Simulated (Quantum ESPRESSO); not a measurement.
# HfO2 (Fm-3m) in Quantum ESPRESSO: a series of runs

The runs below take HfO2 through single point, equation of state, with LDA.

All numbers are computed with Quantum ESPRESSO 7.5; they aren't measurements. Logs are shortened: lines on timing, memory, paths and dates and some standing lists are left out, and cuts for length are marked.

## Step 1: Starting point

Symmetry: Fm-3m, No. 225, cubic system. Conventional cell: a = 5.115 Å, b = 5.115 Å, c = 5.115 Å, α = 90.00°, β = 90.00°, γ = 90.00°. Hf (site symmetry m-3m) has 8 O at 2.21 Å as nearest neighbours. Around O (site symmetry -43m) lie 4 Hf at 2.21 Å.

Measurements of this composition are mostly on another form, of space group No. 14.

## Step 2: Single point, LDA, 10.48 Å³/atom

Input file pw.in:

```
&CONTROL
  calculation = 'scf'
  prefix = 'pwscf'
  outdir = './tmp'
  pseudo_dir = './pseudo'
  tprnfor = .true.
  tstress = .true.
  disk_io = 'nowf'
/
&SYSTEM
  ibrav = 0
  nat = 3
  ntyp = 2
  ecutwfc = 84
  nbnd = 19
  occupations = 'smearing'
  smearing = 'fd'
  degauss = 0.00367493
/
&ELECTRONS
  conv_thr = 6d-10
  electron_maxstep = 120
  mixing_beta = 0.5
/
ATOMIC_SPECIES
Hf   178.4900 Hf.upf
O     15.9990 O.upf
CELL_PARAMETERS angstrom
   0.0000000000    2.5052914730    2.5052914730
   2.5052914730    0.0000000000    2.5052914730
   2.5052914730    2.5052914730    0.0000000000
ATOMIC_POSITIONS crystal
Hf     0.0000000000    0.0000000000    0.0000000000
O      0.7500000000    0.7500000000    0.7500000000
O      0.2500000000    0.2500000000    0.2500000000
K_POINTS automatic
9 9 9 0 0 0
```

Potentials or basis: PseudoDojo 0.4.1 SR LDA standard.

The run is started by

```
$ OMP_NUM_THREADS=1 pw.x -in pw.in > pw.out
```

pw.out:

```text
This program is part of the open-source Quantum ESPRESSO suite
     for quantum simulation of materials; please cite
         "P. Giannozzi et al., J. Phys.:Condens. Matter 21 395502 (2009);
         "P. Giannozzi et al., J. Phys.:Condens. Matter 29 465901 (2017);
         "P. Giannozzi et al., J. Chem. Phys. 152 154105 (2020);
     in publications or presentations arising from this work. More details at

     Message from routine setup:
     using ibrav=0 with symmetry is DISCOURAGED, use correct ibrav instead

     G-vector sticks info
     --------------------
     sticks:   dense  smooth     PW     G-vecs:    dense   smooth      PW
     Sum        1039    1039    313                22219    22219    3647

     Using Slab Decomposition

     bravais-lattice index     =            0
     lattice parameter (alat)  =       6.6953  a.u.
     unit-cell volume          =     212.2274 (a.u.)^3
     number of atoms/cell      =            3
     number of atomic types    =            2
     number of electrons       =        24.00
     number of Kohn-Sham states=           19
     kinetic-energy cutoff     =      84.0000  Ry
     charge density cutoff     =     336.0000  Ry
     scf convergence threshold =      6.0E-10
     mixing beta               =       0.5000
     number of iterations used =            8  plain     mixing
     Exchange-correlation= SLA  PW   NOGX NOGC
                           (   1   4   0   0   0   0   0)

     celldm(1)=   6.695332  celldm(2)=   0.000000  celldm(3)=   0.000000
     celldm(4)=   0.000000  celldm(5)=   0.000000  celldm(6)=   0.000000

     crystal axes: (cart. coord. in units of alat)
               a(1) = (   0.000000   0.707107   0.707107 )
               a(2) = (   0.707107   0.000000   0.707107 )
               a(3) = (   0.707107   0.707107   0.000000 )

     reciprocal axes: (cart. coord. in units 2 pi/alat)
               b(1) = ( -0.707107  0.707107  0.707107 )
               b(2) = (  0.707107 -0.707107  0.707107 )
               b(3) = (  0.707107  0.707107 -0.707107 )

     PseudoPot. # 1 for Hf read from file:
     Hf.upf
     Pseudo is Norm-conserving + core correction, Zval = 12.0
     Generated using ONCVPSP code by D. R. Hamann
     Using radial grid of 1618 points,  8 beta functions with:
                l(1) =   0
                l(2) =   0
                l(3) =   1
                l(4) =   1
                l(5) =   2
                l(6) =   2
                l(7) =   3
                l(8) =   3

     PseudoPot. # 2 for O  read from file:
     O.upf
     Pseudo is Norm-conserving + core correction, Zval =  6.0
     Generated using ONCVPSP code by D. R. Hamann
     Using radial grid of  926 points,  5 beta functions with:
                l(1) =   0
                l(2) =   0
                l(3) =   1
                l(4) =   1
                l(5) =   2

     atomic species   valence    mass     pseudopotential
     Hf               12.00   178.49000     Hf( 1.00)
     O                 6.00    15.99900     O ( 1.00)

     48 Sym. Ops., with inversion, found

   Cartesian axes

     site n.     atom                  positions (alat units)
         1        Hf     tau(   1) = (   0.0000000   0.0000000   0.0000000  )
         2        O      tau(   2) = (   1.0606602   1.0606602   1.0606602  )
         3        O      tau(   3) = (   0.3535534   0.3535534   0.3535534  )

     number of k points=    35  Fermi-Dirac smearing, width (Ry)=  0.0037
                       cart. coord. in units 2pi/alat
        k(    1) = (   0.0000000   0.0000000   0.0000000), wk =   0.0027435
        k(    2) = (   0.0785674   0.0785674  -0.0785674), wk =   0.0219479
        k(    3) = (   0.1571348   0.1571348  -0.1571348), wk =   0.0219479
        k(    4) = (   0.2357023   0.2357023  -0.2357023), wk =   0.0219479
        k(    5) = (   0.3142697   0.3142697  -0.3142697), wk =   0.0219479
        k(    6) = (   0.1571348   0.0000000  -0.0000000), wk =   0.0164609
[... 27 lines left out ...]
        k(   34) = (  -0.0000000  -0.4714045   0.6285394), wk =   0.0658436
        k(   35) = (  -0.0785674  -0.3928371   0.7071068), wk =   0.0658436

     Dense  grid:    22219 G-vectors     FFT dimensions: (  40,  40,  40)

     Initial potential from superposition of free atoms

     starting charge      23.9985, renormalised to      24.0000
     Starting wfcs are   18 randomized atomic wfcs +    1 random wfcs

     Self-consistent Calculation

     iteration #  1     ecut=    84.00 Ry     beta= 0.50
     Davidson diagonalization with overlap
     ethr =  1.00E-02,  avg # of iterations =  4.7

     total energy              =    -179.07114157 Ry
     estimated scf accuracy    <       1.00667769 Ry

     iteration #  2     ecut=    84.00 Ry     beta= 0.50
     Davidson diagonalization with overlap
     ethr =  4.19E-03,  avg # of iterations =  2.0

     total energy              =    -179.36131355 Ry
     estimated scf accuracy    <       0.29879752 Ry

     iteration #  3     ecut=    84.00 Ry     beta= 0.50
     Davidson diagonalization with overlap
     ethr =  1.24E-03,  avg # of iterations =  2.0

     total energy              =    -179.41759665 Ry
     estimated scf accuracy    <       0.00891189 Ry

     iteration #  4     ecut=    84.00 Ry     beta= 0.50
     Davidson diagonalization with overlap
     ethr =  3.71E-05,  avg # of iterations =  2.4

     total energy              =    -179.41921454 Ry
     estimated scf accuracy    <       0.00089929 Ry

     iteration #  5     ecut=    84.00 Ry     beta= 0.50
     Davidson diagonalization with overlap
     ethr =  3.75E-06,  avg # of iterations =  1.9

     total energy              =    -179.41922410 Ry
     estimated scf accuracy    <       0.00010434 Ry

     iteration #  6     ecut=    84.00 Ry     beta= 0.50
     Davidson diagonalization with overlap
     ethr =  4.35E-07,  avg # of iterations =  2.0

     total energy              =    -179.41924303 Ry
     estimated scf accuracy    <       0.00000259 Ry

     iteration #  7     ecut=    84.00 Ry     beta= 0.50
     Davidson diagonalization with overlap
     ethr =  1.08E-08,  avg # of iterations =  2.9

     total energy              =    -179.41923887 Ry
     estimated scf accuracy    <       0.00001219 Ry

     iteration #  8     ecut=    84.00 Ry     beta= 0.50
     Davidson diagonalization with overlap
     ethr =  1.08E-08,  avg # of iterations =  2.0

     total energy              =    -179.41924052 Ry
     estimated scf accuracy    <       0.00000005 Ry

     iteration #  9     ecut=    84.00 Ry     beta= 0.50
     Davidson diagonalization with overlap
     ethr =  2.23E-10,  avg # of iterations =  2.0

     total energy              =    -179.41924054 Ry
     estimated scf accuracy    <          5.6E-09 Ry

     iteration # 10     ecut=    84.00 Ry     beta= 0.50
     Davidson diagonalization with overlap
     ethr =  2.32E-11,  avg # of iterations =  2.0

     End of self-consistent calculation

          k = 0.0000 0.0000 0.0000 (  2733 PWs)   bands (ev):

   -48.3113 -16.8335 -16.8335 -16.8335  -6.1033  -2.7202   6.9237   6.9237
     6.9237  11.9102  11.9102  11.9102  16.3765  16.3765  18.5297  23.3850
    23.3850  23.3850  26.7496

          k = 0.0786 0.0786-0.0786 (  2737 PWs)   bands (ev):

   -48.3093 -16.8991 -16.8406 -16.8406  -5.9165  -2.8844   7.0506   7.0506
     7.2920  11.5366  11.6595  11.6595  16.6381  16.6381  19.0178  22.7514
    23.1472  23.1472  26.3946

          k = 0.1571 0.1571-0.1571 (  2755 PWs)   bands (ev):

   -48.3042 -17.0590 -16.8584 -16.8584  -5.4529  -3.2347   7.3763   7.3763
     8.1833  10.7360  11.1699  11.1699  17.0874  17.0874  19.6963  22.0231
    22.6837  22.6837  25.5889

          k = 0.2357 0.2357-0.2357 (  2785 PWs)   bands (ev):

   -48.2984 -17.2310 -16.8786 -16.8786  -4.9884  -3.4830   7.7416   7.7416
     9.1155   9.9514  10.8021  10.8021  17.2645  17.2645  19.5531  22.2974
    22.3610  22.3610  24.9376

          k = 0.3143 0.3143-0.3143 (  2770 PWs)   bands (ev):

   -48.2946 -17.3383 -16.8917 -16.8917  -4.7962  -3.4855   7.9603   7.9603
     9.4665   9.6527  10.6710  10.6710  17.1860  17.1860  19.7533  21.6949
    22.2681  22.2681  25.2919

          k = 0.1571 0.0000-0.0000 (  2750 PWs)   bands (ev):

   -48.3086 -16.9045 -16.8511 -16.8511  -5.8511  -2.9398   7.0707   7.0707
     7.4754  10.7927  11.9348  11.9348  16.5446  16.7905  19.1864  22.7984
    22.7984  23.1160  26.2363

          k = 0.2357 0.0786-0.0786 (  2761 PWs)   bands (ev):

   -48.3045 -17.0231 -16.8716 -16.8686  -5.4678  -3.2311   7.3148   7.3356
     8.2511   9.8897  11.6540  11.7367  16.8683  17.1309  19.8296  22.0817
    22.3161  22.8013  25.9489

          k = 0.3143 0.1571-0.1571 (  2751 PWs)   bands (ev):

   -48.2989 -17.1806 -16.8964 -16.8924  -4.9758  -3.5213   7.6641   7.6700
     9.2183   9.2593  11.1158  11.3355  17.1613  17.3392  19.7951  21.9604
    22.0314  22.7067  25.4019
[... 109 lines left out ...]
          k = 0.3928 0.2357-0.0786 (  2760 PWs)   bands (ev):

   -48.2953 -17.2216 -16.9811 -16.9008  -4.6114  -3.7057   7.5098   8.1806
     8.5368  10.1357  10.5212  11.6713  17.0261  17.5876  19.9941  21.1215
    22.0125  23.1297  25.7940

          k =-0.2357-0.3928 0.5500 (  2763 PWs)   bands (ev):

   -48.2921 -17.2866 -17.0133 -16.9178  -4.4433  -3.6826   7.5246   8.0609
     8.7177  10.3015  10.8084  11.2999  17.1043  17.5604  19.8777  21.0513
    21.8186  23.3103  25.8042

          k = 0.4714 0.1571-0.0000 (  2764 PWs)   bands (ev):

   -48.2934 -17.2491 -16.9867 -16.9367  -4.3212  -3.8888   7.1505   8.0300
     8.3970  10.8299  11.0117  11.5963  16.9868  17.5734  20.5402  20.7217
    21.4774  23.1523  26.5806

          k =-0.1571-0.4714 0.6285 (  2750 PWs)   bands (ev):

   -48.2904 -17.2683 -17.0603 -16.9516  -4.1321  -3.8784   6.9140   7.9449
     8.9191  10.4787  11.2942  11.6028  17.0724  17.7178  20.0472  20.5343
    21.3582  24.1803  26.5086

          k =-0.0786-0.3928 0.5500 (  2752 PWs)   bands (ev):

   -48.2897 -17.2335 -17.1260 -16.9466  -4.1457  -3.8127   7.1132   7.7264
     9.2490   9.9696  11.2589  11.7697  17.1123  17.8084  19.9229  20.4340
    21.4322  24.4467  26.3892

          k = 0.0000-0.3143 0.4714 (  2759 PWs)   bands (ev):

   -48.2917 -17.2235 -17.0889 -16.9244  -4.2452  -3.8489   7.3672   7.8737
     8.9847   9.9119  11.0588  11.6574  17.0044  17.7907  20.1902  20.4606
    21.6667  23.9387  26.2515

          k =-0.0786-0.5500 0.7071 (  2754 PWs)   bands (ev):

   -48.2889 -17.3255 -17.0259 -16.9780  -4.1179  -3.7872   6.1748   8.4064
     9.0521  10.7201  11.0838  12.2302  16.6896  17.9957  19.7696  20.6265
    21.0778  25.0532  27.2090

          k =-0.0000-0.4714 0.6285 (  2767 PWs)   bands (ev):

   -48.2885 -17.2746 -17.1016 -16.9731  -4.0792  -3.7856   6.4530   8.0192
     9.3572  10.2649  11.0908  12.3029  16.9727  17.9796  19.7288  20.3162
    21.1621  25.5065  26.9665

          k =-0.0786-0.3928 0.7071 (  2761 PWs)   bands (ev):

   -48.2887 -17.2229 -17.1442 -16.9763  -3.9590  -3.9212   6.9546   7.4285
     9.5950  10.0339  11.1516  12.1708  17.2891  17.7559  19.9356  20.0942
    21.1922  25.1765  26.8335

     the Fermi energy is    13.5497 ev

!    total energy              =    -179.41924054 Ry
     estimated scf accuracy    <          4.1E-10 Ry
     smearing contrib. (-TS)   =      -0.00000000 Ry
     internal energy E=F+TS    =    -179.41924054 Ry

     The total energy is F=E-TS. E is the sum of the following terms:
     one-electron contribution =     -24.04146751 Ry
     hartree contribution      =      26.89991794 Ry
     xc contribution           =     -45.00877194 Ry
     ewald contribution        =    -137.26891902 Ry

     convergence has been achieved in  10 iterations

     Forces acting on atoms (cartesian axes, Ry/au):

     atom    1 type  1   force =     0.00000000    0.00000000   -0.00000000
     atom    2 type  2   force =    -0.00000000   -0.00000000    0.00000000
     atom    3 type  2   force =     0.00000000    0.00000000   -0.00000000

     Total force =     0.000000     Total SCF correction =     0.000000

     Computing stress (Cartesian axis) and pressure

          total   stress  (Ry/bohr**3)                   (kbar)     P=      -81.31
  -0.00055277  -0.00000000   0.00000000          -81.31       -0.00        0.00
  -0.00000000  -0.00055277  -0.00000000           -0.00      -81.31       -0.00
   0.00000000  -0.00000000  -0.00055277            0.00       -0.00      -81.31

=------------------------------------------------------------------------------=
   JOB DONE.
=------------------------------------------------------------------------------=
```

Wall time 32 s (1 thread of Intel Xeon Platinum 8259CL at 2.50GHz (Skylake/Cascade Lake), shared host); peak memory 0.09 GiB.

What came out:

```
Free energy            : -2441.1231 eV
Pressure               : -8.1 GPa
Band gap on the k mesh : 3.84 eV, indirect (least direct gap 3.97 eV)
```

Caveat: spin-orbit coupling is left out, which moves the levels of the heavy elements; an odd mesh through Γ misses points on the zone boundary, where band edges often lie.

## Step 3: Single point, LDA, 10.71 Å³/atom

pw.in: that of step 2 with these lines changed.

```diff
@@ -28,5 +28,5 @@
 CELL_PARAMETERS angstrom
-   0.0000000000    2.5052914730    2.5052914730
-   2.5052914730    0.0000000000    2.5052914730
-   2.5052914730    2.5052914730    0.0000000000
+   0.0000000000    2.5229349520    2.5229349520
+   2.5229349520    0.0000000000    2.5229349520
+   2.5229349520    2.5229349520    0.0000000000
 ATOMIC_POSITIONS crystal
```

Potentials or basis: PseudoDojo 0.4.1 SR LDA standard.

The run is started by

```
$ OMP_NUM_THREADS=1 pw.x -in pw.in > pw.out
```

Wall time 33 s (1 thread of Intel Xeon Platinum 8259CL at 2.50GHz (Skylake/Cascade Lake), shared host); peak memory 0.09 GiB.

It converged, with:

```yaml
Free_energy: -2441.0783 eV
Pressure: -13.3 GPa
Band_gap_on_the_k_mesh: 3.78 eV, indirect (least direct gap 3.91 eV)
```

Caveat: spin-orbit coupling is left out, which moves the levels of the heavy elements; an odd mesh through Γ misses points on the zone boundary, where band edges often lie.

## Step 4: Single point, LDA, 10.93 Å³/atom

pw.in: that of step 3 with these lines changed.

```diff
@@ -28,5 +28,5 @@
 CELL_PARAMETERS angstrom
-   0.0000000000    2.5229349520    2.5229349520
-   2.5229349520    0.0000000000    2.5229349520
-   2.5229349520    2.5229349520    0.0000000000
+   0.0000000000    2.5403350533    2.5403350533
+   2.5403350533    0.0000000000    2.5403350533
+   2.5403350533    2.5403350533    0.0000000000
 ATOMIC_POSITIONS crystal
```

The run is started by

```
$ OMP_NUM_THREADS=1 pw.x -in pw.in > pw.out
```

Run time: 34 s. Hardware: 1 thread of Intel Xeon Platinum 8259CL at 2.50GHz (Skylake/Cascade Lake), shared host; peak memory 0.09 GiB.

It converged, with:

* Free energy: -2441.0131 eV
* Pressure: -17.9 GPa
* Band gap on the k mesh: 3.73 eV, indirect (least direct gap 3.85 eV)

Caveat: spin-orbit coupling is left out, which moves the levels of the heavy elements; an odd mesh through Γ misses points on the zone boundary, where band edges often lie.

## Step 5: Single point, LDA, 11.15 Å³/atom

pw.in: that of step 4 with these lines changed.

```diff
@@ -28,5 +28,5 @@
 CELL_PARAMETERS angstrom
-   0.0000000000    2.5403350533    2.5403350533
-   2.5403350533    0.0000000000    2.5403350533
-   2.5403350533    2.5403350533    0.0000000000
+   0.0000000000    2.5575000000    2.5575000000
+   2.5575000000    0.0000000000    2.5575000000
+   2.5575000000    2.5575000000    0.0000000000
 ATOMIC_POSITIONS crystal
```

The run is started by

```
$ OMP_NUM_THREADS=1 pw.x -in pw.in > pw.out
```

Wall time 34 s (1 thread of Intel Xeon Platinum 8259CL at 2.50GHz (Skylake/Cascade Lake), shared host); peak memory 0.1 GiB.

The run converged. Its results:

| Property | Result |
| --- | --- |
| Free energy | -2440.9296 eV |
| Pressure | -22.1 GPa |
| Band gap on the k mesh | 3.67 eV, indirect (least direct gap 3.79 eV) |

Caveat: spin-orbit coupling is left out, which moves the levels of the heavy elements; an odd mesh through Γ misses points on the zone boundary, where band edges often lie.

## Step 6: Single point, LDA, 11.38 Å³/atom

pw.in: that of step 5 with these lines changed.

```diff
@@ -28,5 +28,5 @@
 CELL_PARAMETERS angstrom
-   0.0000000000    2.5575000000    2.5575000000
-   2.5575000000    0.0000000000    2.5575000000
-   2.5575000000    2.5575000000    0.0000000000
+   0.0000000000    2.5744375797    2.5744375797
+   2.5744375797    0.0000000000    2.5744375797
+   2.5744375797    2.5744375797    0.0000000000
 ATOMIC_POSITIONS crystal
```

Potentials or basis: PseudoDojo 0.4.1 SR LDA standard.

The run is started by

```
$ OMP_NUM_THREADS=1 pw.x -in pw.in > pw.out
```

Wall time 49 s (1 thread of Intel Xeon Platinum 8259CL at 2.50GHz (Skylake/Cascade Lake), shared host); peak memory 0.09 GiB.

The run converged. Its results:

```yaml
Free_energy: -2440.8298 eV
Pressure: -25.7 GPa
Band_gap_on_the_k_mesh: 3.61 eV, indirect (least direct gap 3.73 eV)
```

Caveat: spin-orbit coupling is left out, which moves the levels of the heavy elements; an odd mesh through Γ misses points on the zone boundary, where band edges often lie.

## Step 7: Single point, LDA, 11.60 Å³/atom

pw.in: that of step 6 with these lines changed.

```diff
@@ -28,5 +28,5 @@
 CELL_PARAMETERS angstrom
-   0.0000000000    2.5744375797    2.5744375797
-   2.5744375797    0.0000000000    2.5744375797
-   2.5744375797    2.5744375797    0.0000000000
+   0.0000000000    2.5911551753    2.5911551753
+   2.5911551753    0.0000000000    2.5911551753
+   2.5911551753    2.5911551753    0.0000000000
 ATOMIC_POSITIONS crystal
```

The run is started by

```
$ OMP_NUM_THREADS=1 pw.x -in pw.in > pw.out
```

Wall time 49 s (1 thread of Intel Xeon Platinum 8259CL at 2.50GHz (Skylake/Cascade Lake), shared host); peak memory 0.1 GiB.

The run converged. Its results:

* Free energy: -2440.7156 eV
* Pressure: -29.0 GPa
* Band gap on the k mesh: 3.56 eV, indirect (least direct gap 3.67 eV)

Caveat: spin-orbit coupling is left out, which moves the levels of the heavy elements; an odd mesh through Γ misses points on the zone boundary, where band edges often lie.

## Step 8: Single point, LDA, 11.82 Å³/atom

pw.in: that of step 7 with these lines changed.

```diff
@@ -28,5 +28,5 @@
 CELL_PARAMETERS angstrom
-   0.0000000000    2.5911551753    2.5911551753
-   2.5911551753    0.0000000000    2.5911551753
-   2.5911551753    2.5911551753    0.0000000000
+   0.0000000000    2.6076597933    2.6076597933
+   2.6076597933    0.0000000000    2.6076597933
+   2.6076597933    2.6076597933    0.0000000000
 ATOMIC_POSITIONS crystal
```

The run is started by

```
$ OMP_NUM_THREADS=1 pw.x -in pw.in > pw.out
```

Wall time 52 s (1 thread of Intel Xeon Platinum 8259CL at 2.50GHz (Skylake/Cascade Lake), shared host); peak memory 0.1 GiB.

Results (log left out):

```yaml
Free_energy: -2440.5885 eV
Pressure: -31.9 GPa
Band_gap_on_the_k_mesh: 3.51 eV, indirect (least direct gap 3.62 eV)
```

Caveat: the cell as given lies far from equilibrium; spin-orbit coupling is left out, which moves the levels of the heavy elements; an odd mesh through Γ misses points on the zone boundary, where band edges often lie.

## Step 9: Equation of state, LDA

Potentials or basis: PseudoDojo 0.4.1 SR LDA standard.

This step only gathers the single runs of the series.

Results:

| Item | Value |
| --- | --- |
| Equilibrium volume | 10.18 Å³/atom (rough: see the caveat) |
| Bulk modulus | 294 GPa (rough) |

Energy against volume, from the lowest point:
```tsv
volume (Å³/atom)	energy (meV/atom)
10.483	0.00
10.706	14.93
10.929	36.69
11.152	64.52
11.375	97.77
11.598	135.84
11.821	178.19
```

Caveat: the minimum lies near or beyond the end of the volumes run. The run has no spin-orbit coupling, so splittings on Hf are missing.
